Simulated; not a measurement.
The system is Co.

```
Co
1.0
     2.47056    0.00000    0.00000
    -1.23528    2.13957    0.00000
     0.00000    0.00000    8.08823
Co
4
Direct
  0.66667 0.33333 0.75000
  0.00000 0.00000 0.50000
  0.33333 0.66667 0.25000
  0.00000 0.00000 0.00000
```

Base run:

- Program: an electronic-structure code
- Functional: PBEsol
- Potentials or basis: built-in PAW
- Cutoff: 420 eV (not typed: the program's choice for these potentials)
- k mesh: 10 × 10 × 3
- Occupations: fermi-dirac, width 0.05 eV
- Spin: collinear spin, ferromagnetic start
- Starting moments: [1.5, 1.5, 1.5, 1.5] μB
- Fixed moment: 6 μB

Its results: pressure -8.1 GPa; site moments Co +1.58, +1.55 μB.

**Question.** After a change of settings the same cell gave: pressure 107.4 GPa; site moments Co +3.53 μB. Which change was it?
A. fixed moment from 6 μB to 10 μB; moments at the start from [1.5, 1.5, 1.5, 1.5] to [2.5, 2.5, 2.5, 2.5]
B. fixed moment from 6 μB to 8 μB; moments at the start from [1.5, 1.5, 1.5, 1.5] to [2.0, 2.0, 2.0, 2.0]
C. fixed moment from 6 μB to 16 μB; moments at the start from [1.5, 1.5, 1.5, 1.5] to [4.0, 4.0, 4.0, 4.0]
D. fixed moment from 6 μB to 4 μB; moments at the start from [1.5, 1.5, 1.5, 1.5] to [1.0, 1.0, 1.0, 1.0]

**Answer.** C.

Caveats: the total moment is fixed, so each spin has its own Fermi level; the PAW data sets come from PBE, with cores solved anew for the run's functional, which leaves a small shift of forces and pressure; the thresholds are loose for stress; the pressure on the cell as given is tens of GPa (some runs).

Cost: 7 timed runs behind this (PBEsol single point; inputs of 4 atoms) took 5.9 to 13 s of wall time each (median 7.2 s), on 2 threads of Arm Neoverse N1. Launch command: `dft run input.yaml --threads 2 --pin off --max-ram 5632MiB --backend cpu --events-out ev --progress --plain --runs-dir out`. The hosts were shared, so the times are rough. The program was a development build.
